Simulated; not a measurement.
A plane-wave DFT run (scalar-relativistic PAW potentials unless the input names others): input and command.

```yaml
crystal:
  lattice:
    - [3.1799996605, 0.0, 0.0]
    - [-1.5899998303, 2.75396049, 0.0]
    - [0.0, 0.0, 5.166]
  atoms:
    - { symbol: Ga, position: [0.4649240011, 0.8116356781, -0.0823531478] }
    - { symbol: Ga, position: [0.5194229845, 0.1096625314, 0.5911513774] }
    - { symbol: "N", position: [0.2502931025, 0.6759861349, 0.3849658] }
    - { symbol: "N", position: [0.7653599119, 0.4027156556, 0.8562359704] }
basis:
  ecutwfc: 420
kpoints:
  mp_grid: { grid: [12, 12, 6] }
hamiltonian:
  xc: pbe
scf:
  occupations: { method: gaussian, width: 0.05 }
  lower_state_search: "off"
output:
  forces: true
  eigenvalues: true
  stress: true
```

```bash
dft run input.yaml --threads 2 --pin off --max-ram 5120MiB --backend cpu --events-out ev --progress --plain --runs-dir out
```

Abridged log:
```
Pseudopotentials: kind: paw
Pseudopotential: Ga, paw, valence charge 13, recommended cutoff 420 eV (normal)
Pseudopotential: N, paw, valence charge 5, recommended cutoff 420 eV (normal)
Functional definition: PBE
Crystal: 4 atoms, lattice volume = 45.242 Å³
Basis set: ecut = 420 eV, 881 PW (Γ), exchange–correlation on 48×48×72 points (8 copies of the dense FFT grid, shifted against one another)
Bands: 22, of which v1, the nominal top of the filled ones, is band 18 counted from 1 (17 counted from 0)
Symmetry: 1 space group operations
Space group: P1 (ITA 1), of the structure as read, at distance tolerance 3.6e-5 Å
k-points: 436 of 864 (time reversal used)
Initial density: superposition of atomic densities (neutral atoms: chi_scale 0, normalization atom), corrected by the library's trained network
Initial wavefunctions: pseudopotential atomic-orbital guess
Functional: x = pbe(κ = 0.804, μ = 0.21951497), c = pbe(β = 0.06672455)
SCF iter   1: F=—  HF=-8326.288107 eV  |F-HF|=—  |Δ(HF+E_count)|=         —  Δρ=2.04e-2  dr2=2.53e-1  ethr=1.77e-3  ⟨swp⟩=5.9  Hψ=49167  notcnv=0
SCF iter   2: F=—  HF=-8326.250181 eV  |F-HF|=—  |Δ(HF+E_count)|=   3.79e-2  Δρ=8.68e-3  dr2=2.87e-2  ethr=7.01e-4  ⟨swp⟩=2.0  Hψ=14886  notcnv=0
SCF iter   3: F=—  HF=-8326.243022 eV  |F-HF|=—  |Δ(HF+E_count)|=   7.16e-3  Δρ=4.00e-3  dr2=1.10e-2  ethr=7.98e-5  ⟨swp⟩=2.0  Hψ=12646  notcnv=0
SCF iter   4: F=—  HF=-8326.240145 eV  |F-HF|=—  |Δ(HF+E_count)|=   2.88e-3  Δρ=1.23e-3  dr2=5.17e-4  ethr=3.06e-5  ⟨swp⟩=2.0  Hψ=16189  notcnv=0
SCF iter   5: F=—  HF=-8326.239927 eV  |F-HF|=—  |Δ(HF+E_count)|=   2.18e-4  Δρ=7.04e-4  dr2=1.56e-4  ethr=1.43e-6  ⟨swp⟩=2.0  Hψ=17414  notcnv=0
SCF iter   6: F=—  HF=-8326.239935 eV  |F-HF|=—  |Δ(HF+E_count)|=   7.79e-6  Δρ=1.87e-4  dr2=2.42e-5  ethr=4.32e-7  ⟨swp⟩=2.0  Hψ=14577  notcnv=0
SCF iter   7: F=—  HF=-8326.239940 eV  |F-HF|=—  |Δ(HF+E_count)|=   5.07e-6  Δρ=6.45e-5  dr2=1.40e-6  ethr=6.73e-8  ⟨swp⟩=2.9  Hψ=17976  notcnv=0
SCF iter   8: F=—  HF=-8326.239941 eV  |F-HF|=—  |Δ(HF+E_count)|=   1.32e-6  Δρ=3.36e-5  dr2=4.52e-7  ethr=3.89e-9  ⟨swp⟩=2.0  Hψ=17442  notcnv=0
SCF iter   9: F=-8326.239941 eV  HF=-8326.239941 eV  |F-HF|=2.45e-9  |Δ(HF+E_count)|=   3.59e-8  Δρ=1.01e-5  dr2=4.09e-8  ethr=2.78e-10  ⟨swp⟩=3.3  Hψ=43908  notcnv=0
SCF 1 converged in 9 iterations: F = -8326.239941 eV  dr2 = 4.09e-8
SCF converged after 9 iterations
Free energy (F): -8326.239941 eV
Harris-Foulkes:  -8326.239941 eV  (|F-HF|=2.45e-9)
Internal energy: -8326.239627 eV  (E = F + TS)
E sigma→0 (E₀):  -8326.239784 eV
Entropy (-TS):   -0.000315 eV (-0.079 meV/atom)
Fermi energy:    11.416090 eV
--- Forces (eV/Å), atoms counted from 1 ---
  atom   1  Ga     1.51385019   -11.30722903    14.18360110
  atom   2  Ga    -1.64289580     7.74426345   -16.56003287
  atom   3  N     -0.58547223    -6.00546831    -4.19356922
  atom   4  N      0.71450349     9.56844690     6.57005544
--- Stress (GPa, compression-positive) ---
       14.718620       1.517499      21.016624
        1.517499      88.673976       6.165571
       21.016626       6.165568      97.673754
  P = ⅓ Tr σ = 67.0221 GPa (670.221 kbar)
```

Apart from outputs and empty bands, the input differs from a reference run on usual settings in scf.lower_state_search: not typed → "off". The reference, at the same geometry (not necessarily relaxed), gave pressure 67.02 GPa, largest force 18.355 eV/Å, no gap on the mesh. This run converged in 9 SCF iterations (reference: 9) with an energy at zero smearing within 0.01 meV/atom of the reference's, pressure 67.02 GPa, largest force 18.355 eV/Å, no gap on the mesh.

It took 22 s on 2 threads of AMD EPYC 7R43 64-Core Processor (Zen 3) (shared host), peak memory 0.72 GiB.